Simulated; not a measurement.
Space group P3m1 (No. 156). a = 4.265 Å, b = 4.265 Å, c = 6.546 Å, α = 90.00°, β = 90.00°, γ = 120.00°
```json
{"atom": "Bi", "site": "1a", "symmetry": "3m.", "x": "0.0000", "y": "0.0000", "z": "0.0060"}
{"atom": "Te", "site": "1b", "symmetry": "3m.", "x": "0.3333", "y": "0.6667", "z": "0.2715"}
{"atom": "Br", "site": "1c", "symmetry": "3m.", "x": "0.6667", "y": "0.3333", "z": "0.7225"}
```

Equation of state of this BiTeBr structure (not necessarily the ground state), with shape and atoms relaxed at each volume where symmetry leaves them free. Computed with DFT PBEsol, scalar-relativistic, plane waves, PAW.

Plane waves to 420 eV, a k mesh through Γ of 6×6×4 on the computed 3-atom cell and Gaussian smearing (0.02 eV); no spin polarisation.

```csv
V (Å³/atom),E − E(largest V) (meV/atom),P (GPa),gap on mesh (eV)
32.310,3.68,1.44,0.97
33.341,-2.52,0.61,1.03
34.372,-4.21,-0.01,1.09
35.403,-2.92,-0.37,1.18
36.434,0.00,-0.53,1.28
```

Task: Fit a third-order Birch–Murnaghan equation to E(V).

Result: V0 = 34.36 Å³/atom, B0 = 15 GPa, B0' = 15.3. B0' is unusual or poorly fixed by this range.

Spin-orbit coupling is left out, which matters for the bands of heavy elements. The cell holds layers, and where no dispersion correction was added their binding is poorly described.

Wall-clock times with 3 atoms in the input, where recorded: PBEsol fixed-volume relaxation (7 runs), 15 to 47 s each; PBEsol cell relaxation, 33 s. They ran on one thread of various Arm Neoverse and Intel Xeon processors. The times give a sense of scale, and aren't a controlled comparison. The hosts were shared, so the times are rough. The program was a development build.
